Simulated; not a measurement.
Wanted: the native input for a run.

```
Task                : relaxation of cell and atoms
Functional          : HSEsol
Potentials or basis : built-in PAW
Cutoff              : 420 eV (not typed: the program's choice for these potentials)
k mesh              : 4 × 4 × 4
Occupations         : fermi-dirac, width 0.05 eV
Spin                : collinear spin, ferromagnetic start
Starting moments    : [1.0, 0.0] μB
```

YbAs:

```
CELL_PARAMETERS angstrom
0.00000 2.84900 2.84900
2.84900 0.00000 2.84900
2.84900 2.84900 0.00000
ATOMIC_POSITIONS crystal
Yb 0.00000 0.00000 0.00000
As 0.50000 0.50000 0.50000
```

One way to write it, as run:

input.yaml

```yaml
crystal:
  lattice:
    - [0.0, 2.849, 2.849]
    - [2.849, 0.0, 2.849]
    - [2.849, 2.849, 0.0]
  atoms:
    - { symbol: Yb, position: [0.0, 0.0, 0.0], spin: 1.0 }
    - { symbol: As, position: [0.5, 0.5, 0.5] }
hamiltonian:
  xc:
    exchange: hjs_pbesol
    correlation: pbesol
    exx: { coeff: 0.25, omega: 0.207 }
  pseudopotentials: { kind: paw }
magnetization:
  spin_polarized: true
kpoints:
  mp_grid: { grid: [4, 4, 4] }
scf:
  occupations: { method: fermi_dirac, width: 0.05 }
output:
  forces: true
  stress: true
  write_density: true
  write_potential: true
  elf: true
  volumetric_format: npy
relax:
  f_tol: 0.01
  max_steps: 40
  cell: { stress_tol: 0.05 }
```

Potentials or basis: built-in PAW.

Command:

```bash
$ dft run input.yaml --threads 2 --pin off --max-ram 5632MiB --backend cpu --events-out ev --progress --plain --runs-dir out
```

Results of the run:

- Relaxed volume: 24.38 Å³/atom
- Relaxed cell: a = 4.100 Å, b = 4.100 Å, c = 4.100 Å, α = 60.00°, β = 60.00°, γ = 60.00°
- Space group after relaxing (to 0.05 Å): Fm-3m (No. 225)
- Energy gained by relaxing: 12.9 meV/atom
- Ionic steps: 5
- Pressure after relaxing: 0.0 GPa
- Band gap on the k mesh: none (metal or under the smearing width)
- Net moment: 0.14 μB per cell
- Absolute moment: 0.14 μB per cell
- Site moments: Yb +0.06; As +0.05 μB

Caveat: the k mesh is coarse (spacing up to 0.48 Å⁻¹), so the values aren't converged, least of all with exact exchange; the magnetic or orbital state may not be the lowest; the plane-wave basis is chosen anew once the cell has moved, so the energies of steps on either side of that aren't comparable; spin-orbit coupling is left out, which moves the levels of the heavy elements; the PAW data sets come from PBE, with cores solved anew for the run's functional, which leaves a small shift of forces and pressure.

Wall time 2.2 min on 2 threads of Arm Neoverse V1, on a shared host, peak memory 0.83 GiB.
